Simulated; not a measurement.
# TiPbO₃ single point

input.yaml

```yaml
crystal:
  lattice:
    - [7.85323474, 0.0, 0.0]
    - [0.0, 3.92661737, 0.0]
    - [0.0, 0.0, 4.10827262]
  atoms:
    - { symbol: Pb, position: [0.0, 0.0, 0.0] }
    - { symbol: Pb, position: [0.5, 0.0, 0.0] }
    - { symbol: Ti, position: [0.25, 0.5, 0.5325] }
    - { symbol: Ti, position: [0.75, 0.5, 0.5325] }
    - { symbol: O, position: [0.25, 0.5, 0.096] }
    - { symbol: O, position: [0.75, 0.5, 0.096] }
    - { symbol: O, position: [0.25, 0.0, 0.596] }
    - { symbol: O, position: [0.75, 0.0, 0.596] }
    - { symbol: O, position: [0.0, 0.5, 0.596] }
    - { symbol: O, position: [0.5, 0.5, 0.596] }
kpoints:
  mp_grid: { grid: [3, 5, 5], shift: [0, 0, 0] }
  band_path:
    path:
      - [0.0, 0.0, 0.0]
      - [0.0, 0.5, 0.0]
      - [1.0, 0.5, 0.0]
      - [0.0, 0.0, 0.0]
      - [0.0, 0.0, 0.5]
      - [0.0, 0.5, 0.5]
      - [1.0, 0.5, 0.5]
      - [0.0, 0.0, 0.5]
      - [0.0, 0.5, 0.0]
      - [0.0, 0.5, 0.5]
      - [1.0, 0.5, 0.0]
    npoints: 6
magnetization:
  spin_polarized: true
scf:
  occupations: { method: fermi_dirac, width: 0.0329 }
  lower_state_search: "off"
  max_iter: 200
hamiltonian:
  pseudopotentials: { kind: paw }
  xc: r2scan
basis:
  ecutwfc: 500
  fft_grid_basis: typed
output:
  forces: true
  stress: true
  eigenvalues: true
  bader: true
  populations: true
  elf: true
  write_potential: true
  volumetric_format: npy
  dos:
    e_range: [-12, 8]
    de: 0.05
    projected: { site_lists: { O: [O], Pb: [Pb], Ti: [Ti] } }
checkpoint:
  read: saved_state
```

The run starts from an earlier solution of this cell. The state carries no moments; the state need not be the lowest.

Excerpt of what it printed:

```
band count auto-derived: 56 (N_el = 88.0; filled up to band 44; 54 by the electrons, moments and atoms)
Pseudopotentials: kind: paw
Pseudopotential: Pb, paw, valence charge 14, recommended cutoff 500 eV (meta_gga), Pb.paw
Pseudopotential: Ti, paw, valence charge 12, recommended cutoff 500 eV (meta_gga), Ti.paw
Pseudopotential: O, paw, valence charge 6, recommended cutoff 500 eV (meta_gga), O.paw
Functional definition: r2SCAN
  exchange = r2scan_x(k0 = k0, k1 = k1, a1 = a1)
  correlation = r2scan_c
Crystal: 10 atoms, lattice volume = 126.685 Å³
Basis set: ecut = 500 eV, 3241 PW (Γ), exchange–correlation on 240×120×120 points (64 copies of the dense FFT grid, shifted against one another)
Bands: 56, of which v1, the nominal top of the filled ones, is band 44 counted from 1 (43 counted from 0)
Symmetry: 8 space group operations
Space group: P4mm (ITA 99), of the structure as read, at distance tolerance 5.0e-5 Å
k-points: 18 of 75 (time reversal used)
Initial density: read from a saved state, or passed on in memory by an earlier SCF of this step, an earlier step, the calling program or the single point that the run made first
Functional: x = r2scan, c = r2scan; τ floored in thin density (d = 2e-4 eV/Å³)
SCF iter   1: F=-32271.7268 eV  Δρ=1.59e-3  dr2=1.58e-3  dr2_τ=1.93e-3  dr2_m=0.00e0  M=0.000 μB ∫|m|=0.000 μB
SCF iter   2: F=-32271.7284 eV  Δρ=1.14e-3  dr2=5.43e-4  dr2_τ=3.28e-4  dr2_m=0.00e0  M=0.000 μB ∫|m|=0.000 μB
SCF iter   3: F=-32271.7285 eV  Δρ=6.09e-4  dr2=1.64e-4  dr2_τ=9.17e-5  dr2_m=0.00e0  M=0.000 μB ∫|m|=0.000 μB
SCF iter   4: F=-32271.7286 eV  Δρ=3.82e-5  dr2=5.71e-6  dr2_τ=2.35e-7  dr2_m=0.00e0  M=0.000 μB ∫|m|=0.000 μB
SCF iter   5: F=-32271.7286 eV  Δρ=1.13e-5  dr2=4.33e-7  dr2_τ=1.50e-8  dr2_m=0.00e0  M=0.000 μB ∫|m|=0.000 μB
SCF iter   6: F=-32271.7286 eV  Δρ=6.83e-6  dr2=2.10e-7  dr2_τ=6.65e-9  dr2_m=0.00e0  M=0.000 μB ∫|m|=0.000 μB
SCF iter   7: F=-32271.7286 eV  Δρ=1.42e-6  dr2=9.18e-9  dr2_τ=2.82e-10  dr2_m=0.00e0  M=0.000 μB ∫|m|=0.000 μB
Magnetization: 0.0000 μB (44.0000 up, 44.0000 down)
Absolute magnetization: 0.0000 μB (∫|ρ↑−ρ↓|)
Spin contamination: 0.0000 ħ² per cell (⟨S²⟩ above its minimum at these occupations)
Per-site moments (μB) at R_I (Å): [(0.0, 1.0605), (0.0, 1.0605), (0.0, 0.7397), (0.0, 0.7397), (0.0, 0.7397), (0.0, 0.7397), (0.0, 0.8170), (0.0, 0.8170), (0.0, 0.8170), (0.0, 0.8170)]
Free energy (F): -32271.7286 eV
Harris-Foulkes:  -32271.7286 eV  (|F-HF|=2.63e-9)
Internal energy: -32271.7286 eV  (E = F + TS)
E sigma→0 (E₀):  -32271.7286 eV
Fermi energy:    11.0445 eV
--- Per-component energies (eV) ---
  E_band       = -428.8589
  E_kinetic    = 2174.9593
  E_local      = -5338.8193  (includes V_loc(G=0)·N_el)
  E_nonlocal   = 989.9641
  E_hartree    = 2053.8942
  E_xc         = -1050.0242
  E_vxc        = -1198.5221  (∫ρ·V_xc dr)
  E_paw        = -23926.1990  (= ΣΔE_a)
  E_vpaw       = -1244.2147  (= ΣTr[D̂ρ^β])
  E_aug_tail   = 0.0061  (compensation charges beyond the density's cutoff)
  E_vtau       = 79.9781  (kinetic-family band-sum trace: ∫τ·v_τ [+ j·A + Jᵃ·Aᵃ] dr)
  E_ewald      = -7176.7422
  E_core_change = 1.2324  (= ΣΔE_core)
  E_smearing   =  0.0000  (= −TS)
--- Forces (eV/Å), atoms counted from 1 ---
  atom   1  Pb     0.0000     0.0000    -0.1968
  atom   2  Pb     0.0000     0.0000    -0.1968
  atom   3  Ti     0.0000     0.0000    -0.2478
  atom   4  Ti     0.0000     0.0000    -0.2478
  atom   5  O      0.0000     0.0000     0.0417
  atom   6  O      0.0000     0.0000     0.0417
  atom   7  O      0.0000     0.0000     0.2013
  atom   8  O      0.0000     0.0000     0.2013
  atom   9  O      0.0000     0.0000     0.2013
  atom  10  O      0.0000     0.0000     0.2013
--- Stress (GPa, compression-positive) ---
       -2.0078       0.0000       0.0000
        0.0000      -2.0152       0.0000
        0.0000       0.0000      -1.2665
  P = ⅓ Tr σ = -1.7631 GPa (-17.631 kbar)
--- Löwdin populations: 10 sites ---
  site symbol       q [e]    m [muB]
     0     Pb     12.9799     0.0000
     1     Pb     12.9799     0.0000
     2     Ti     10.6163     0.0000
     3     Ti     10.6163     0.0000
     4      O      6.7079     0.0000
     5      O      6.7079     0.0000
     6      O      6.7655     0.0000
     7      O      6.7655     0.0000
     8      O      6.7655     0.0000
     9      O      6.7655     0.0000
  spilling = 0.0037 (of n_electrons = 88.0000)
--- Bader charges: 10 sites ---
  site symbol  charge [e]  shift [e]    m [muB]
     0     Pb      1.4393     0.0000     0.0000
     1     Pb      1.4393     0.0000     0.0000
     2     Ti      2.3150     0.0045     0.0000
     3     Ti      2.3150     0.0045     0.0000
     4      O     -1.2141     0.0027     0.0000
     5      O     -1.2141     0.0027     0.0000
     6      O     -1.2701     0.0009     0.0000
     7      O     -1.2701     0.0009     0.0000
     8      O     -1.2701     0.0009     0.0000
     9      O     -1.2701     0.0009     0.0000
```

Origin: a database entry at a rescaled volume. Caveats: the input typed no starting moments.

Timing: the run behind this (10 atoms in its input) needed 49 s (wall time) on 2 threads (processor not recorded). The program was a development build.
